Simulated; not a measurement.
Runs of the program on CsH. It takes space group Fm-3m (No. 225, cubic). Conventional cell: a = 6.376 Å, b = 6.376 Å, c = 6.376 Å, α = 90.00°, β = 90.00°, γ = 90.00°. Around Cs (site symmetry m-3m) lie 6 H at 3.19 Å. Around H (site symmetry m-3m) lie 6 Cs at 3.19 Å.

| task | level | k mesh | cutoff (eV) | smearing | points for each segment of the path | gap on the mesh (eV) | pressure (GPa) | V0 of scaled cells (Å³/atom) | B0 (GPa) |
| --- | --- | --- | --- | --- | --- | --- | --- | --- | --- |
| band structure | r2SCAN | 7 × 7 × 7 | 500 | fermi-dirac 0.05 eV | 14 | 2.91 | 0.0 | - | - |
| equation of state | r2SCAN | 7 × 7 × 7 | 500 | fermi-dirac 0.05 eV | - | - | - | (c) | 10 |
| band structure | PBE | 7 × 7 × 7 | 420 | fermi-dirac 0.05 eV | 14 | 2.57 | 0.3 | - | - |
| band structure | PBEsol | 7 × 7 × 7 | 420 | fermi-dirac 0.05 eV | 14 | 2.41 | (d) | - | - |
| band structure | LDA | 7 × 7 × 7 | 420 | fermi-dirac 0.05 eV | 14 | (b) | -1.3 | - | - |
| equation of state | PBEsol | 7 × 7 × 7 | 420 | fermi-dirac 0.05 eV | - | - | - | (a) | 10 |
| Born charges and dielectric tensor | PBE | 6 × 6 × 6 | 420 | fixed | - | 2.33 | - | - | - |

Alike in all rows: potentials or basis built-in PAW; no spin polarisation; cell as given.

**Question.** Fill in the values left out.

**Answer.** (a) 30.58; (b) 2.24; (c) 32.45; (d) -0.5.

Caveats: spin-orbit coupling is left out, which moves the levels of the heavy elements (some runs); the k mesh misses the band edges, so the gap on the mesh is wider than the one along the path (some runs); the PAW data sets come from PBE, with cores solved anew for the run's functional, which leaves a small shift of forces and pressure (some runs); the PAW data sets were made with another functional, which shifts forces and pressure a little (some runs).

A k mesh can miss the band edges, and the runs leave out spin-orbit coupling on Cs.

Run times: 7 timed runs behind this (inputs of 2 atoms) took 1.6 to 13 s of wall time each (median 4.1 s), on 1 to 2 threads of Arm Neoverse V2 or Intel Xeon at 2.3 GHz. Among them: PBE band structure, 1.6 s on 2 threads; PBEsol band structure, 1.7 s on 2 threads; LDA band structure, 3.5 s on one thread; r2SCAN band structure, 4.1 s on 2 threads; PBEsol equation of state, 4.9 s on 2 threads; r2SCAN equation of state, 13 s on 2 threads. The times give a sense of scale, and aren't a controlled comparison. The hosts were shared with other jobs. The program was a development build.
